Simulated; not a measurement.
Runs of the program on TiTe2. Symmetry: P-3m1, No. 164, trigonal system. The conventional cell has a = 3.777 Å, b = 3.777 Å, c = 6.498 Å, α = 90.00°, β = 90.00°, γ = 120.00°. Te (site symmetry 3m) is surrounded by 3 Ti at 2.77 Å. Around Ti (site symmetry -3m) lie 6 Te at 2.77 Å.

```csv
level,gap on the mesh (eV),pressure (GPa),relaxed volume (Å³/atom)
PBE,-,0.0,(b)
RPBE,none,0.0,38.59
LDA,-,0.0,24.60
PBEsol,-,0.0,25.41
revPBE,none,0.0,(a)
```

Alike in all rows: task relaxation of cell and atoms; potentials or basis all-electron LAPW, scalar-relativistic; no spin polarisation; cell relaxed; k mesh 8 × 8 × 4; smearing fermi-dirac 0.05 eV; basis error allowed 0.002 eV/atom.

Estimate the missing entries.

(a) 41.34; (b) 27.86.

Caveats: this functional lacks dispersion, which binds the layers, so the pressure and a relaxed spacing across them are unreliable (some runs); the volume moved by over 15 % (some runs); this functional lacks dispersion, which binds the layers, so the pressure and a relaxed spacing across them are unreliable, and here the layers came unbound (some runs).

A k mesh can miss the band edges, and the runs leave out spin-orbit coupling on Te.

A gap of «none» marks a metal or a gap under the smearing width.

Wall times with 3 atoms in the input: PBEsol cell relaxation, 37 s; LDA cell relaxation, 40 s; PBE cell relaxation, 43 s; RPBE cell relaxation, 2.4 min; revPBE cell relaxation, 2.5 min. They ran on 2 threads of Arm Neoverse V2. Each time covers all that its run computed. The hosts were shared, so the times are rough. The program was a development build.
